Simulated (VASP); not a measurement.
**CuCl: single point with PBEsol**

The system is CuCl.

```
CELL_PARAMETERS angstrom
3.91000 0.00000 0.00000
-1.95500 3.38616 0.00000
0.00000 0.00000 6.42000
ATOMIC_POSITIONS crystal
Cu 0.66667 0.33333 0.50000
Cu 0.33333 0.66667 0.00000
Cl 0.66667 0.33333 0.88500
Cl 0.33333 0.66667 0.38500
```

| Property | Result |
| --- | --- |
| Program | VASP 6.6.1 |
| Task | single point |
| Functional | PBEsol |
| Potentials or basis | VASP PAW PBE potentials, release 64 (Cu, Cl) |
| Cutoff | 520 eV |
| k mesh | 8 × 8 × 4 |
| Occupations | fermi-dirac, width 0.05 eV |
| Spin | no spin polarisation |

- Pressure: -5.8 GPa
- Largest force: 0.028 eV/Å
- Band gap on the k mesh: 0.33 eV, direct

Forces on the atoms (eV/Å):
```
Cu   0.000  0.000  0.028
Cu   0.000  0.000  0.028
Cl   0.000  0.000 -0.028
Cl   0.000  0.000 -0.028
```

Stress tensor (GPa, compression positive):
```
-5.70  0.00  0.00
 0.00 -5.70  0.00
 0.00  0.00 -5.91
```

Levels at points of the mesh, in eV from the valence-band top:
| k point | band 14 | band 15 | band 16 | band 17 | band 18 | band 19 | band 20 | band 21 | band 22 | band 23 |
| --- | --- | --- | --- | --- | --- | --- | --- | --- | --- | --- |
| (0.00, 0.00, 0.00) | -0.43 | -0.43 | -0.23 | 0.00 | 0.00 | 0.33 | 2.45 | 6.37 | 6.61 | 6.61 |
| (0.50, 0.00, 0.00) | -1.18 | -1.00 | -1.00 | -0.58 | -0.56 | 3.12 | 3.82 | 4.66 | 5.45 | 7.23 |
| (0.00, 0.00, 0.50) | -0.77 | -0.23 | -0.23 | -0.23 | -0.23 | 1.94 | 1.94 | 5.64 | 5.64 | 6.88 |
| (0.50, 0.00, 0.50) | -1.25 | -0.80 | -0.80 | -0.77 | -0.77 | 3.17 | 3.17 | 5.08 | 5.08 | 7.12 |

Wall time 49 s on 1 thread of Intel(R) Xeon(R) Platinum 8488C (Sapphire Rapids), on a shared host, peak memory 0.21 GiB.

Caveat: the PAW data sets were made with another functional, which shifts forces and pressure a little. Expect the measured gap to be larger: semilocal functionals such as PBEsol lack the derivative discontinuity.
